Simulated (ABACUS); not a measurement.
**ZrO2: equation of state with PBE**

The system is ZrO2.

```xyz
12
Lattice="5.1487 0.0000 0.0000 0.0000 5.2023 0.0000 -0.8478 0.0000 5.2552" Properties=species:S:1:pos:R:3 pbc="T T T"
Zr    0.8210    2.3946    3.7259
Zr    3.0560    4.9958    4.1568
Zr    3.4799    2.8077    1.5293
Zr    1.2449    0.2065    1.0983
O    -0.3601    0.8766    4.4474
O     4.2372    3.4777    3.4353
O     4.6611    4.3257    0.8077
O     0.0637    1.7246    1.8199
O     1.4816    3.8710    5.1459
O     2.3954    1.2699    2.7369
O     2.8193    1.3313    0.1093
O     1.9055    3.9324    2.5183
```

| Item | Value |
| --- | --- |
| Program | ABACUS 3.10.1 |
| Task | equation of state |
| Functional | PBE |
| Potentials or basis | PseudoDojo NC SR 0.4.1 PBE standard |
| Cutoff | 1143 eV |
| Density cutoff | 4572 eV |
| Basis | plane waves |
| k mesh | 5 × 5 × 5 |
| Occupations | fermi-dirac, width 0.05 eV |
| Spin | no spin polarisation |

| Quantity | Value |
| --- | --- |
| Equilibrium volume | 11.96 Å³/atom |
| Bulk modulus at fixed shape and positions | 223 GPa |
| Pressure derivative of the bulk modulus | 4.2 |

Energy against volume, from the lowest point:
| volume (Å³/atom) | energy (meV/atom) |
| --- | --- |
| 11.026 | 58.58 |
| 11.261 | 31.70 |
| 11.495 | 13.53 |
| 11.730 | 3.22 |
| 11.965 | 0.00 |
| 12.199 | 3.18 |
| 12.434 | 12.13 |

All runs of the series together: 20 min on 4 threads of AMD EPYC 7R43 64-Core Processor (Zen 3), on a shared host.

Caveat: the cell was scaled at fixed shape and fractional positions, which overstates the stiffness of a crystal with free parameters, most of all of layers and chains.
